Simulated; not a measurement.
La3B6Rh9C: what a change of scf.occupations.method, scf.occupations.width, scf.mixing.preconditioner does

All numbers are calculated (PBE, no spin polarisation, no spin-orbit coupling; PAW set soft_2, 420 eV, k-mesh 4×4×4 shifted by half a step), not measured. These are the settings of the reference run.

Cell:

```
cell
1.0
    -2.7453    4.7551    3.1737
    -2.7453   -4.7551    3.1737
     5.4907    0.0000    3.1737
La B Rh C
3 6 9 1
Direct
  0.0019 0.0035 0.0030
  0.3288 0.3401 0.3361
  0.6552 0.6732 0.6728
  0.3285 0.6781 0.9983
  0.6644 0.0100 0.3579
  0.9929 0.3180 0.6657
  0.9951 0.6676 0.3164
  0.3284 0.9954 0.6809
  0.6623 0.3594 0.0079
  0.9910 0.9963 0.4993
  0.3266 0.3370 0.8359
  0.6679 0.6821 0.1764
  0.3307 0.8407 0.3394
  0.6660 0.1767 0.6795
  0.9889 0.4994 0.9935
  0.1190 0.6260 0.6242
  0.5385 0.0520 0.0503
  0.8288 0.3390 0.3371
  0.3285 0.8367 0.8399
```

The reference run of this cell is solved again as a single point with these keys changed:

| key | reference run | changed run |
| --- | --- | --- |
| scf.occupations.method | gaussian | fermi_dirac |
| scf.occupations.width | 0.05 | 0.005 |
| scf.mixing.preconditioner | not typed | ldos |

Task: Does this change matter?

Result: 

| quantity | reference run | changed run |
| --- | --- | --- |
| energy, changed less reference (meV an atom) | 0 | 0.1 |
| largest force (eV/Å) | 0.02 | 0.02 |
| gap on the mesh (eV) | 0.00 | 0.00 |

The results hardly move, so these settings together matter little here. It took 12 iterations from the trained starting density.

Caveats: a single point, atoms not relaxed again.

Time and hardware: 4 timed runs behind this (inputs of 6 to 19 atoms) took 4 s to 3.8 min of wall time each, on 8 threads of Arm Neoverse V1. Among them: PBE single point (18 atoms), 4 s; PBE cell relaxation (6 atoms), 6.2 s; PBE relaxation (19 atoms), 3.8 min. Launch command: `dft run input.yaml --threads 8 --pin off --max-ram 14336MiB --backend cpu --events-out ev --progress --plain --runs-dir out`. The times give a sense of scale, and aren't a controlled comparison. The hosts were shared, and the program was a development build.
